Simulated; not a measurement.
This script for a convergence test of the plane-wave cutoff of GaSb, space group I-4m2 with the program's Python interface holds a mistake.

`ecut_gasb.py`:
```python
"""Cutoff test for GaSb."""

from dataclasses import dataclass

import dft as az
import numpy as np
from tabulate import tabulate


@dataclass
class Settings:
    functional: str = "PBEsol"
    mesh: tuple[int, ...] = (6, 6, 6)
    tolerance: float = 1e-09


settings = Settings()


def main() -> None:
    vectors = np.array([
        [-2.753434, 2.753434, 1.590707],
        [2.753434, -2.753434, 1.590707],
        [2.753434, 2.753434, -1.590707],
    ])
    crystal = (
        az.Lattice.of(vectors)
        .atom("Ga", (0.25, 0.75, 0.5))
        .atom("Sb", (0.0, 0.0, 0.0))
    )

    base = (
        crystal.calculation()
        .functional(settings.functional)
        .kpoints(mesh=settings.mesh, center="gamma")
        .scf(tolerance=settings.tolerance)
        .occupations(az.OccupationsMethod.FIXED)
        .band_table()
    )

    rows = []
    for value in [300, 350, 400, 450, 500, 550]:
        r = base.basis(value).run(threads=1).report
        rows.append((value, r["free_energy_ev"] / len(r["lattice"]["sites"]), r["n_iterations"], r["gap_by_band_count_ev"], r["n_pw"]))

    print(tabulate(rows, headers=["cutoff (eV)", "F/atom (eV)", "iterations", "gap by band count (eV)", "plane waves"], floatfmt=".4f", tablefmt="simple"))

    # differences from the last row
    for row in rows[:-1]:
        shift = 1000 * (row[1] - rows[-1][1])
        print(f"{row[0]}: {shift:+.2f} meV/atom" + ("  (within 2 meV)" if abs(shift) < 2 else ""))


if __name__ == "__main__":
    main()
```

```console
$ python ecut_gasb.py
DeckWarning: basis.ecutwfc = 300 eV is below the records' recommended 420 eV, and the density's cutoff is lower with it unless basis.ecutrho_ratio is high enough to keep the records' density cutoff: compare with a run at a higher cutoff
RunWarning: iter 1: σ=0 fill of 14 bands saw a band overlap (occupied 11.6001 eV > unoccupied 6.7907 eV) — on an unconverged iterate often a transient of an unconverged empty band; one that stands at the close is told there (band_overlap_at_count); if the run fails to converge, the spectrum is likely genuinely [...]
RunWarning: the bands overlap at the fill by count (14 filled at each k-point of a channel): the highest filled level, 11.603333 eV at k-index 3, stands 4.8296 eV over the lowest empty one, 6.773729 eV at k-index 25, so that a fill of the lowest levels lies lower and no gap is reported. A metal, or a carrier in a [...]
DeckWarning: basis.ecutwfc = 350 eV is below the records' recommended 420 eV, and the density's cutoff is lower with it unless basis.ecutrho_ratio is high enough to keep the records' density cutoff: compare with a run at a higher cutoff
DeckWarning: basis.ecutwfc = 400 eV is below the records' recommended 420 eV, and the density's cutoff is lower with it unless basis.ecutrho_ratio is high enough to keep the records' density cutoff: compare with a run at a higher cutoff
  cutoff (eV)    F/atom (eV)    iterations    gap by band count (eV)    plane waves
-------------  -------------  ------------  ------------------------  -------------
          300     -5075.1523             7                   -4.8296            557
          350     -5075.2494             9                   -4.8265            737
          400     -5075.2534             9                   -4.8260            885
          450     -5075.2543             9                   -4.8261           1045
          500     -5075.2549             9                   -4.8261           1253
          550     -5075.2550             9                   -4.8261           1359
300: +102.75 meV/atom
350: +5.58 meV/atom
400: +1.66 meV/atom  (within 2 meV)
450: +0.68 meV/atom  (within 2 meV)
500: +0.10 meV/atom  (within 2 meV)
```
(Warnings from the package without file and line, shortened, repeats left out.)

No error stopped it. What is wrong with the input all the same?

The fault: fixed occupations, though the bands overlap at this level of theory. The correction:

```diff
--- before
+++ after
@@ -14,2 +14,4 @@
     tolerance: float = 1e-09
+    filling: str = "fermi_dirac"
+    width_ev: float = 0.1
 
@@ -36,4 +38,3 @@
         .scf(tolerance=settings.tolerance)
-        .occupations(az.OccupationsMethod.FIXED)
-        .band_table()
+        .occupations(settings.filling, width=settings.width_ev)
     )
@@ -43,5 +44,5 @@
         r = base.basis(value).run(threads=1).report
-        rows.append((value, r["free_energy_ev"] / len(r["lattice"]["sites"]), r["n_iterations"], r["gap_by_band_count_ev"], r["n_pw"]))
+        rows.append((value, r["free_energy_ev"] / len(r["lattice"]["sites"]), r["n_iterations"], r["n_pw"]))
 
-    print(tabulate(rows, headers=["cutoff (eV)", "F/atom (eV)", "iterations", "gap by band count (eV)", "plane waves"], floatfmt=".4f", tablefmt="simple"))
+    print(tabulate(rows, headers=["cutoff (eV)", "F/atom (eV)", "iterations", "plane waves"], floatfmt=".4f", tablefmt="simple"))
```

With that change:

```console
$ python ecut_gasb.py
DeckWarning: basis.ecutwfc = 300 eV is below the records' recommended 420 eV, and the density's cutoff is lower with it unless basis.ecutrho_ratio is high enough to keep the records' density cutoff: compare with a run at a higher cutoff
DeckWarning: basis.ecutwfc = 350 eV is below the records' recommended 420 eV, and the density's cutoff is lower with it unless basis.ecutrho_ratio is high enough to keep the records' density cutoff: compare with a run at a higher cutoff
DeckWarning: basis.ecutwfc = 400 eV is below the records' recommended 420 eV, and the density's cutoff is lower with it unless basis.ecutrho_ratio is high enough to keep the records' density cutoff: compare with a run at a higher cutoff
  cutoff (eV)    F/atom (eV)    iterations    plane waves
-------------  -------------  ------------  -------------
          300     -5075.5123             8            557
          350     -5075.6091             7            737
          400     -5075.6130             7            885
          450     -5075.6139             7           1045
          500     -5075.6145             7           1253
          550     -5075.6146             7           1359
300: +102.29 meV/atom
350: +5.55 meV/atom
400: +1.66 meV/atom  (within 2 meV)
450: +0.68 meV/atom  (within 2 meV)
500: +0.10 meV/atom  (within 2 meV)
```
(Warnings from the package without file and line.)

Caveats:
- The mesh is modest for a metal, so energies can be off by several to tens of meV an atom and pressures by half a GPa or more; differences at equal mesh fare better.
- This cell is a computed structure, which may not be the phase found in nature.
- Shifts are counted from the last row, which is itself no proven limit.
- Run time: 24 s on 1 thread of Arm Neoverse N1, on a shared host, peak memory 0.44 GiB.
